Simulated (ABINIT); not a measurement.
Set up this calculation in ABINIT 10.8.3 (patched build), as the native input.

| Item | Value |
| --- | --- |
| Task | equation of state |
| Functional | PBE |
| Dispersion | D2 |
| Potentials or basis | JTH PAW PBE v2.0 |
| Cutoff | 599 eV |
| k mesh | 8 × 8 × 8 |
| Occupations | fermi-dirac, width 0.05 eV |
| Spin | no spin polarisation |
| Fine-grid cutoff | 1197.3 eV |
| Exchange and correlation inside the PAW spheres | full angular mesh (pawxcdev 0, this build's default; the released program takes 1) |

InTe:

```
Te In
1.0
     0.00000    3.08000    3.08000
     3.08000    0.00000    3.08000
     3.08000    3.08000    0.00000
Te In
1 1
Cartesian
  3.0800 3.0800 3.0800
  0.0000 0.0000 0.0000
```

These files were run (other wordings do the same):

run.abi

```
# Datasets: one volume each
ndtset 7
getwfk -1
scalecart1 3*0.9795861087
scalecart2 3*0.9864848297
scalecart3 3*0.9932883884
scalecart4 3*1.0000000000
scalecart5 3*1.0066227096
scalecart6 3*1.0131594038
scalecart7 3*1.0196128224

# Pseudopotentials
pp_dirpath "./"
pseudos "Te.GGA_PBE-JTH.xml, In.GGA_PBE-JTH.xml"

# Structure
acell 8.231227049 8.231227049 8.231227049
rprim
     0.0000000000     0.7071067812     0.7071067812
     0.7071067812     0.0000000000     0.7071067812
     0.7071067812     0.7071067812     0.0000000000
ntypat 2
znucl 52 49
natom 2
typat 1 2
xred
     0.5000000000     0.5000000000     0.5000000000
     0.0000000000     0.0000000000     0.0000000000

# Plane-wave basis
ecut 22.0
pawecutdg 44.0

# k points
kptopt 1
ngkpt 8 8 8
nshiftk 1
shiftk 0.0 0.0 0.0

# Exchange and correlation
ixc 11
vdw_xc 5

# Bands and occupations
nband 14
occopt 3
tsmear 0.05 eV

# SCF cycle
nstep 100
tolvrs 1.0e-9

# Output
iomode 3
prtwf 1
prtden 0
prteig 0
prtebands 0
enunit 2
```

Potentials or basis: JTH PAW PBE v2.0.

Command:

```bash
$ abinit run.abi > log 2>&1
```

Results of the run:

```yaml
Equilibrium_volume: 29.37 Å³/atom
Bulk_modulus: 41 GPa
Pressure_derivative_of_the_bulk_modulus: 5.8
```

Caveat: pressures at fixed basis lie under the slope of the energies.

Run time: 2.6 min on 1 thread of Arm Neoverse V1 (shared host), peak memory 0.17 GiB.
